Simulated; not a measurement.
The system is CrBr2.

```
CELL_PARAMETERS angstrom
3.74467 -1.83106 0.00000
3.74467 1.83106 0.00000
-0.72685 0.00000 6.46595
ATOMIC_POSITIONS crystal
Br 0.35423 0.35423 0.76677
Br 0.64577 0.64577 0.23323
Cr 0.00000 0.00000 0.00000
```

The cell is a database's computed one.

Base run:

| Property | Result |
| --- | --- |
| Program | unnamed code |
| Functional | r2SCAN |
| Potentials or basis | built-in PAW |
| Cutoff | 500 eV (not typed: the program's choice for these potentials) |
| k mesh | 8 × 8 × 4 |
| Occupations | fermi-dirac, width 0.05 eV |
| Spin | collinear spin, ferromagnetic start |
| Starting moments | [0.0, 0.0, 3.0] μB |
| Hubbard terms | Cr d U = 1 eV |

Its results: band gap on the k mesh 1.50 eV, indirect (least direct gap 1.70 eV); pressure -0.3 GPa; net moment 4.00 μB per cell; site moments Br -0.03; Cr +3.59 μB; largest force 0.046 eV/Å.

After a change of settings the same cell gave: band gap on the k mesh 2.44 eV, indirect (least direct gap 2.66 eV); pressure 0.9 GPa; net moment 4.00 μB per cell; site moments Br -0.05; Cr +3.63 μB; largest force 0.239 eV/Å. Which change was it?
A. hubbard terms from Cr d U = 1 eV to none; hubbard projectors from ortho-atomic (the default) to none
B. hubbard terms from Cr d U = 1 eV to Cr d U = 4 eV
C. hubbard terms from Cr d U = 1 eV to Cr d U = 6 eV
D. functional from r2SCAN to PBE; cutoff from 500 eV (not typed: the program's choice for these potentials) to 420 eV (not typed: the program's choice for these potentials); hubbard terms from Cr d U = 1 eV to none; hubbard projectors from ortho-atomic (the default) to none

B.

Caveats: the magnetic or orbital state may not be the lowest; the PAW data sets come from PBE, with cores solved anew for the run's functional, which leaves a small shift of forces and pressure; the density of states is complete only up to the lowest level of the last band computed.

Timing: 9 timed runs behind this (inputs of 3 atoms) took 16 s to 5.5 min of wall time each (median 1.9 min), on 2 threads of Arm Neoverse N1. Among them: PBE single point, 16 s. Launch command: `dft run input.yaml --threads 2 --pin off --max-ram 5632MiB --backend cpu --events-out ev --progress --plain --runs-dir out`. The hosts were shared, and the program was a development build.
